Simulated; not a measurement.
Clean, relaxed (101) surface of Si2W, space group I4/mmm (No. 139) (top face towards +c; atoms held fixed, by place in the list: 1, 2, 3, 4):

```
CELL_PARAMETERS angstrom
3.20250 0.00000 0.00000
-1.60125 4.22320 0.00000
0.00000 0.00000 24.90925
ATOMIC_POSITIONS crystal
Si 0.43017 0.86034 0.34124
W 0.14376 0.28752 0.38103
Si 0.85735 0.71469 0.42083
Si 0.57393 0.14786 0.46021
W 0.28647 0.57288 0.49991
Si 0.00075 0.00146 0.54023
Si 0.71488 0.42906 0.58116
W 0.42497 0.84956 0.61604
Si 0.13482 0.26851 0.65477
```

Theory: DFT PBEsol, scalar-relativistic, plane waves, PAW. Plane waves to 420 eV, a k mesh through Γ of 10×7×1 on the computed 9-atom cell and Gaussian smearing (0.10 eV); no spin polarisation. The cell repeats along c with a dipole correction in the vacuum.

Ge (atom) is adsorbed on the top face, one adsorbate per 13.5 Å², and relaxed from 3 starting sites (fractions of a and b). The adsorption energy is E(slab + adsorbate) − E(slab) − E(free adsorbate, spin-polarised where open-shell). Heights count from the highest slab atom after relaxation. Δφ is the top face's. Δp counts per cell along +c. Bonded neighbours lie within 1.25 times the sum of covalent radii (1.35 for H) and, on that scale, within 12 % of the closest. With the adsorbate the cell is lengthened along c to keep the vacuum.

```tsv
start	ends at	E_ads (eV)	height (Å)	shortest contact	Δφ (eV)	Δp (e·Å)
top (Si) at (0.13, 0.27)	(0.47, 0.93), 1 bonded neighbour (W)	-4.23	1.57	Ge–Si 2.66 Å	+0.06	-0.005
hollow (W-Si) at (0.78, 0.56)	(0.89, 0.78), 3 bonded neighbours (Si and W)	-4.60	1.28	Ge–Si 2.50 Å	+0.07	-0.006
bridge (Si-W) at (0.28, 0.56)	(0.47, 0.93), 1 bonded neighbour (W)	-4.23	1.57	Ge–Si 2.66 Å	+0.06	-0.006
```

Among the sites tried, the lowest end comes from the hollow (W-Si) at (0.78, 0.56) start; other sites may lie lower.

Each end is the local minimum or symmetric point that its start leads to. The slab is only 7.9 Å thick, so the energies aren't converged with thickness.

The adsorbed runs have no spin polarisation, so weakly bound open-shell ends lie too high.

Wall-clock times, where recorded: PBEsol cell relaxation (3 atoms), 1.7 min on one thread; PBEsol single point, 4.1 min on one thread; PBEsol relaxation (4 runs, 9 to 10 atoms), 1.9 to 16 min each on 2 threads. They ran on Arm Neoverse V1 or Intel Xeon Platinum 8259CL (Skylake/Cascade Lake), where recorded. Launch command of the longest: `dft run input.yaml --threads 2 --pin off --max-ram 5120MiB --backend cpu --events-out ev --progress --plain --runs-dir out`. The times give a sense of scale, and aren't a controlled comparison. Some hosts were shared, so the times are rough. The program was a development build.
